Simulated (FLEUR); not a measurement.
# HfS2 (P-3m1) in FLEUR: a series of runs, part 2 of 2

FLEUR MaX-R8.1 (patched build s14).

## 3. Equation of state, PW91, 21.77 Å³/atom (volume scaled by 0.94)

Changes to inp.xml since step 2:

```diff
@@ -6,3 +6,3 @@
    <calculationSetup>
-      <cutoffs Kmax="4.49" Gmax="13.9" GmaxXC="13.9" numbands="0"/>
+      <cutoffs Kmax="4.61" Gmax="14.3" GmaxXC="14.3" numbands="0"/>
       <scfLoop itmax="60" minDistance="0.00001" maxIterBroyd="15" imix="Anderson" alpha="0.05" precondParam="0.0" spinf="2.0"/>
@@ -24,3 +24,3 @@
       <xi:include xmlns:xi="http://www.w3.org/2001/XInclude" href="sym.xml"> </xi:include>
-      <bulkLattice scale="1.0">
+      <bulkLattice scale="0.9795861087">
          <bravaisMatrix>
@@ -34,3 +34,3 @@
       <species name="Hafnium (Hf)" element="Hf" atomicNumber="72">
-         <mtSphere radius="2.59" gridPoints="857" logIncrement="0.016"/>
+         <mtSphere radius="2.52" gridPoints="857" logIncrement="0.016"/>
          <atomicCutoffs lmax="10" lnonsphr="8"/>
@@ -49,3 +49,3 @@
       <species name="Sulfur (S)" element="S" atomicNumber="16">
-         <mtSphere radius="1.85" gridPoints="613" logIncrement="0.019"/>
+         <mtSphere radius="1.8" gridPoints="613" logIncrement="0.019"/>
          <atomicCutoffs lmax="8" lnonsphr="6"/>
```

Potentials or basis: all-electron, FLAPW.

Command:

```bash
> inpgen -f crystal.txt -profile fastHighL
> # inp.xml edited to the form shown
> fleur
```

Output:

```text
Welcome to FLEUR        (www.flapw.de)
      MaX-Release 8.1          (www.max-centre.eu)

 ========== k-point set info ==========
 Selected k-point list: default-1
 k-point list type: mesh
 8 x 8 x 5
 Number of k points: 40

 ------------Calculation Setup---------------------------
 Number of OMP-threads    :            1
 Number of basis functions:          830
 Approximate size of matrices (H+S) per k-point:         0.010 GB
 --------------------------------------------------------
 Iteration:     1   Distance:      10.68794358 me/bohr^3
 Iteration:     2   Distance:       9.58976737 me/bohr^3
 Iteration:     3   Distance:       4.90688715 me/bohr^3
 Iteration:     4   Distance:       2.68429840 me/bohr^3
 Iteration:     5   Distance:       2.02185918 me/bohr^3
 Iteration:     6   Distance:       0.53571739 me/bohr^3
 Iteration:     7   Distance:       0.42370612 me/bohr^3
 Iteration:     8   Distance:       0.22301972 me/bohr^3
 Iteration:     9   Distance:       0.05036497 me/bohr^3
 Iteration:    10   Distance:       0.02026980 me/bohr^3
 Iteration:    11   Distance:       0.00548714 me/bohr^3
 Iteration:    12   Distance:       0.00388213 me/bohr^3
 Iteration:    13   Distance:       0.00046794 me/bohr^3
 Iteration:    14   Distance:       0.00045445 me/bohr^3
 Iteration:    15   Distance:       0.00004061 me/bohr^3
 Iteration:    16   Distance:       0.00003770 me/bohr^3
 Iteration:    17   Distance:       0.00002433 me/bohr^3
 Iteration:    18   Distance:       0.00001012 me/bohr^3
 Iteration:    19   Distance:       0.00000291 me/bohr^3

 ********************************************************************
 Run finished successfully
 Stop message:
   all done
 ********************************************************************
```

out.xml (last iteration):

```text
<iteration numberForCurrentRun="   19" overallNumber="   19">
         <energyParameters units="Htr">
            <atomicEP atomType="1" spin="1" branch="6s" branchLowest="-2.01" branchHighest="2.02" value="0.0720336450"/>
            <atomicEP atomType="1" spin="1" branch="6p" branchLowest="-0.79" branchHighest="2.94" value="0.2033099186"/>
            <atomicEP atomType="1" spin="1" branch="5d" branchLowest="-7.15" branchHighest="0.81" value="0.2258934576"/>
            <atomicEP atomType="1" spin="1" branch="4f" branchLowest="-9.99" branchHighest="-0.19" value="-0.1697980166"/>
            <loAtomicEP atomType="1" spin="1" branch="5s" branchLowest="-18.38" branchHighest="-2.01" value="-2.0368881375"/>
            <loAtomicEP atomType="1" spin="1" branch="5p" branchLowest="-13.47" branchHighest="-0.79" value="-0.9014152125"/>
            <loAtomicEP atomType="1" spin="1" branch="5d" branchLowest="-7.15" branchHighest="0.81" value="0.2225033003"/>
            <loAtomicEP atomType="1" spin="1" branch="4f" branchLowest="-9.99" branchHighest="-0.19" value="-0.1972685578"/>
            <atomicEP atomType="2" spin="1" branch="3s" branchLowest="-7.28" branchHighest="1.20" value="-0.3384707892"/>
            <atomicEP atomType="2" spin="1" branch="3p" branchLowest="-5.25" branchHighest="1.80" value="-0.0925629184"/>
            <atomicEP atomType="2" spin="1" branch="3d" branchLowest="-9.99" branchHighest="2.34" value="0.1226323009"/>
            <atomicEP atomType="2" spin="1" branch="4f" branchLowest="-9.99" branchHighest="5.53" value="0.2882503645"/>
            <loAtomicEP atomType="2" spin="1" branch="3s" branchLowest="-7.28" branchHighest="1.20" value="-0.3384707892"/>
            <loAtomicEP atomType="2" spin="1" branch="3p" branchLowest="-5.25" branchHighest="1.80" value="-0.0928788516"/>
            <loAtomicEP atomType="2" spin="1" branch="3d" branchLowest="-9.99" branchHighest="2.34" value="0.1226293980"/>
            <loAtomicEP atomType="2" spin="1" branch="4f" branchLowest="-9.99" branchHighest="5.53" value="0.2882492076"/>
         </energyParameters>
         <eigenvalues>
            <eigenvaluesAt spin="1" ikpt="1" k_x="0.00000000" k_y="0.00000000" k_z="0.00000000">
[... 59 lines left out ...]
         <coreStates atomType="     2" atomicNumber=" 16" spin="1" kinEnergy="    387.6134404700" eigValSum="   -221.9335294808" lostElectrons=" 0.000999">
            <state n="1" l="0" j="0.5" energy="-87.9296605715" weight="1.0000000000"/>
            <state n="2" l="0" j="0.5" energy="-7.2782399168" weight="1.0000000000"/>
            <state n="2" l="1" j="0.5" energy="-5.2839047788" weight="1.0000000000"/>
            <state n="2" l="1" j="1.5" energy="-5.2374797367" weight="2.0000000000"/>
         </coreStates>
         <allElectronCharges>
            <spinDependentCharge spin="1" total="104.0000000" interstitial="7.6739451" mtSpheres="96.3260549"/>
            <totalCharge value="103.9999999917"/>
         </allElectronCharges>
         <totalEnergy                                    value="   -15898.2958469543" units="Htr">
            <sumOfEigenvalues                            value="    -9684.0750040355">
               <coreElectrons value="-9672.7744507616"/>
               <valenceElectrons value="-11.3005532739"/>
            </sumOfEigenvalues>
            <densityCoulombPotentialIntegral value="-26905.0662573102"/>
            <densityEffectivePotentialIntegral value="-27379.0605329376"/>
            <chargeDenXCDenIntegral value="-363.2502663696"/>
            <FockExchangeEnergyValence value="0.0000000000"/>
            <FockExchangeEnergyCore value="0.0000000000"/>
            <atomTypeDependentContributions atomType="1">
               <electronNucleiInteractionDifferentMTs value="18781.0481136851"/>
               <MadelungTerm value="-36.3974039413"/>
            </atomTypeDependentContributions>
            <atomTypeDependentContributions atomType="2">
               <electronNucleiInteractionDifferentMTs value="935.3999807109"/>
               <MadelungTerm value="-24.6524824944"/>
            </atomTypeDependentContributions>
            <tkbTimesEntropy value="0.0000000000"/>
            <freeEnergy value="-15898.2958469543"/>
            <extrapolationTo0K value="-15898.2958469543"/>
         </totalEnergy>
         <densityConvergence units="me/bohr^3">
            <chargeDensity spin="1" distance="0.0000029144"/>
         </densityConvergence>
      </iteration>
```

Run time: 1.9 min. Hardware: 1 thread of Intel Xeon 6975P-C (Granite Rapids), shared host; peak memory 0.08 GiB.

Results:

```yaml
Free_energy: -432614.6689 eV
Band_gap_on_the_k_mesh: 1.12 eV, indirect (least direct gap 1.87 eV)
Valence_electrons_inside_the_program's_atomic_spheres: Hf 23.78; S 3.27 (radii Hf 2.52, S 1.8 bohr)
```

Caveat: the plane-wave cutoff is short for the semicore states, which can make moduli rough; spin-orbit coupling is left out, which moves the levels of the heavy elements; an odd mesh through Γ misses points on the zone boundary, where band edges often lie; this functional lacks dispersion, which binds the layers, so the pressure and a relaxed spacing across them are unreliable.

## 4. Equation of state, PW91, 22.23 Å³/atom (volume scaled by 0.96)

Changes to inp.xml since step 3:

```diff
@@ -24,3 +24,3 @@
       <xi:include xmlns:xi="http://www.w3.org/2001/XInclude" href="sym.xml"> </xi:include>
-      <bulkLattice scale="0.9795861087">
+      <bulkLattice scale="0.9864848297">
          <bravaisMatrix>
```

Command:

```bash
> inpgen -f crystal.txt -profile fastHighL
> # inp.xml edited to the form shown
> fleur
```

Run time: 1.9 min. Hardware: 1 thread of Intel Xeon 6975P-C (Granite Rapids), shared host; peak memory 0.09 GiB.

Results (log left out):

```
Free energy                                           : -432614.7330 eV
Band gap on the k mesh                                : 1.15 eV, indirect (least direct gap 1.89 eV)
Valence electrons inside the program's atomic spheres : Hf 23.74; S 3.26 (radii Hf 2.52, S 1.8 bohr)
```

Caveat: the plane-wave cutoff is short for the semicore states, which can make moduli rough; spin-orbit coupling is left out, which moves the levels of the heavy elements; an odd mesh through Γ misses points on the zone boundary, where band edges often lie; this functional lacks dispersion, which binds the layers, so the pressure and a relaxed spacing across them are unreliable.

## 5. Equation of state, PW91, 23.16 Å³/atom

Changes to inp.xml since step 4:

```diff
@@ -24,3 +24,3 @@
       <xi:include xmlns:xi="http://www.w3.org/2001/XInclude" href="sym.xml"> </xi:include>
-      <bulkLattice scale="0.9864848297">
+      <bulkLattice scale="1.0000000000">
          <bravaisMatrix>
```

Command:

```bash
> inpgen -f crystal.txt -profile fastHighL
> # inp.xml edited to the form shown
> fleur
```

Wall time 2 min (1 thread of Intel Xeon 6975P-C (Granite Rapids), shared host); peak memory 0.09 GiB.

The run converged. Its results:

| Quantity | Value |
| --- | --- |
| Free energy | -432614.8006 eV |
| Band gap on the k mesh | 1.19 eV, indirect (least direct gap 1.91 eV) |
| Valence electrons inside the program's atomic spheres | Hf 23.66; S 3.25 (radii Hf 2.52, S 1.8 bohr) |

Caveat: the plane-wave cutoff is short for the semicore states, which can make moduli rough; spin-orbit coupling is left out, which moves the levels of the heavy elements; an odd mesh through Γ misses points on the zone boundary, where band edges often lie; this functional lacks dispersion, which binds the layers, so the pressure and a relaxed spacing across them are unreliable.

## 6. Equation of state, PW91, 24.08 Å³/atom (volume scaled by 1.04)

Changes to inp.xml since step 5:

```diff
@@ -24,3 +24,3 @@
       <xi:include xmlns:xi="http://www.w3.org/2001/XInclude" href="sym.xml"> </xi:include>
-      <bulkLattice scale="1.0000000000">
+      <bulkLattice scale="1.0131594038">
          <bravaisMatrix>
```

Potentials or basis: all-electron, FLAPW.

Command:

```bash
> inpgen -f crystal.txt -profile fastHighL
> # inp.xml edited to the form shown
> fleur
```

Run time: 2.3 min. Hardware: 1 thread of Intel Xeon 6975P-C (Granite Rapids), shared host; peak memory 0.09 GiB.

Results (log left out):

| Quantity | Value |
| --- | --- |
| Free energy | -432614.8001 eV |
| Band gap on the k mesh | 1.23 eV, indirect (least direct gap 1.92 eV) |
| Valence electrons inside the program's atomic spheres | Hf 23.58; S 3.23 (radii Hf 2.52, S 1.8 bohr) |

Caveat: the plane-wave cutoff is short for the semicore states, which can make moduli rough; spin-orbit coupling is left out, which moves the levels of the heavy elements; an odd mesh through Γ misses points on the zone boundary, where band edges often lie; this functional lacks dispersion, which binds the layers, so the pressure and a relaxed spacing across them are unreliable.

## 7. Equation of state, PW91, 24.55 Å³/atom (volume scaled by 1.06)

Changes to inp.xml since step 6:

```diff
@@ -24,3 +24,3 @@
       <xi:include xmlns:xi="http://www.w3.org/2001/XInclude" href="sym.xml"> </xi:include>
-      <bulkLattice scale="1.0131594038">
+      <bulkLattice scale="1.0196128224">
          <bravaisMatrix>
```

Command:

```bash
> inpgen -f crystal.txt -profile fastHighL
> # inp.xml edited to the form shown
> fleur
```

Run time: 2.5 min. Hardware: 1 thread of Intel Xeon 6975P-C (Granite Rapids), shared host; peak memory 0.09 GiB.

The run converged. Its results:

```
Free energy                                           : -432614.7778 eV
Band gap on the k mesh                                : 1.25 eV, indirect (least direct gap 1.92 eV)
Valence electrons inside the program's atomic spheres : Hf 23.55; S 3.22 (radii Hf 2.52, S 1.8 bohr)
```

Caveat: the plane-wave cutoff is short for the semicore states, which can make moduli rough; spin-orbit coupling is left out, which moves the levels of the heavy elements; an odd mesh through Γ misses points on the zone boundary, where band edges often lie; this functional lacks dispersion, which binds the layers, so the pressure and a relaxed spacing across them are unreliable.

## 8. Equation of state, PW91

No new run: the results of the series are fitted here.

What came out:

- Equilibrium volume: 23.60 Å³/atom
- Bulk modulus at fixed shape and positions: 91 GPa

Energy against volume, from the lowest point:
```csv
volume (Å³/atom),energy (meV/atom)
21.768,43.88
22.231,22.52
23.157,0.00
24.084,0.17
24.547,7.58
```

Caveat: the plane-wave cutoff is short for the semicore states, which can make moduli rough; the cell was scaled at fixed shape and fractional positions, which overstates the stiffness of a crystal with free parameters, most of all of layers and chains; this functional lacks dispersion, which binds the layers, so the pressure and a relaxed spacing across them are unreliable.

## 9. Against experiment

Step 2. Measured gap of HfS2: 1.96 eV (indirect; quoted in “Stress-Tuned Optical Transitions in Layered 1T-MX2 (M= Hf, Zr, Sn; X= S, Se) Crystals”, 2022, arxiv:2210.12074). This calculation gives 1.17 eV (-0.79 eV). Spin-orbit coupling on Hf is left out. The value is that of PW91, without temperature or zero-point motion. Semilocal functionals fall short of measured gaps as a rule. The cell is a database's relaxed one, not the measured one, which moves gaps too.
